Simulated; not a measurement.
Runs of the program on PtSe2 (Sudovikovite). Symmetry: P-3m1, No. 164, trigonal system. Conventional cell: a = 3.724 Å, b = 3.724 Å, c = 5.062 Å, α = 90.00°, β = 90.00°, γ = 120.00°. Pt (site symmetry -3m) has 6 Se at 2.49 Å as nearest neighbours. Around Se (site symmetry 3m) lie 3 Pt at 2.49 Å.

```csv
task,level,potentials or basis,spin,U,cell,k mesh,cutoff (eV),smearing,start of the occupations,double counting,hubbard projectors,empty bands summed for spectra up to,optics k mesh,basis error allowed,other keys,gap on the mesh (eV),pressure (GPa),moment (μB),largest force (eV/Å)
optical spectrum,LDA+U,"all-electron LAPW, scalar-relativistic",off,Pt d U = 6 eV,as given,8 × 8 × 5,317,fermi-dirac 0.025 eV,auto,fll,ortho-atomic,10 eV,8 × 8 × 5,0.001 eV/atom,scf.occupations.method = fermi_dirac; scf.occupations.width = 0.025,none,-,-,-
single point,LDA+U,"all-electron LAPW, inner shells corrected to Dirac's equation",off,Pt d U = 5 eV,volume scaled by 0.88,8 × 8 × 5,353,tetrahedron,auto,fll,atomic,-,-,0.001 eV/atom,-,none,(b),-,2.00
magnetic field,SVWN5,"all-electron LAPW, non-relativistic","non-collinear, random start",-,as given,6 × 6 × 4,292,fermi-dirac 0.05 eV,-,-,-,-,-,0.002 eV/atom,-,none,(a),0.00,1.40
relaxation of the atoms,PBE-PBEsol,"all-electron LAPW, inner shells corrected to Dirac's equation","collinear, random start",-,atoms relaxed from: atoms moved at random,6 × 6 × 4,-,methfessel-paxton 0.01 eV,-,-,-,-,-,0.003 eV/atom,hamiltonian.pseudopotentials.lapw.basis_error = 0.003,-,5.2,0.00,0.01
elastic constants,r2SCAN+U,"all-electron LAPW, inner shells corrected to Dirac's equation",off,Pt d U = 4 eV,as given,6 × 6 × 4,342,gaussian 0.05 eV,auto,fll,atomic,-,-,0.001 eV/atom,-,none,2.7,-,-
density of states,r2SCAN+D4+U,"all-electron LAPW, scalar-relativistic",off,Pt d U = 2 eV,volume scaled by 0.88,-,381,tetrahedron,auto,amf,ortho-atomic,-,-,0.0005 eV/atom,-,none,28.7,-,2.37
```

Fill in the values left out.

(a) 9.3; (b) 21.2.

Caveats: U is the effective U less J, on atomic orbitals that reach past the spheres (some runs); U without spin polarisation on a metal has little footing (some runs); with tetrahedron occupations forces and stress needn't match the slope of the energy (some runs); the k mesh is thin for a metal, which can move the energy by tens of meV per atom (some runs); the starting moments weren't kept (some runs); local fields and the highest empty bands are left out, which lowers the real part by some percent in wide-gap crystals (some runs); spectra need much finer meshes, so this one isn't converged (some runs).

A k mesh can miss the band edges, and the runs leave out spin-orbit coupling on Pt, Se.

A gap of «none» marks a metal or a gap under the smearing width.

The runs don't all hold the same shells in valence.

Runs at the PBE level aren't shown here.

Cost: 6 timed runs behind this (inputs of 3 atoms) needed 22 s to 18 min of wall time each (median 3.3 min), on 2 threads of Arm Neoverse V2 or Intel Xeon Platinum 8259CL (Skylake/Cascade Lake). Of these: LDA+U single point, 22 s; r2SCAN+U elastic-constant run, 12 min; PBE-PBEsol relaxation, 18 min. Launch command: `dft run input.yaml --threads 2 --pin off --max-ram 6144MiB --backend cpu --events-out ev --progress --plain --runs-dir out`. Each time covers all that its run computed. The hosts were shared with other jobs. The program was a development build.
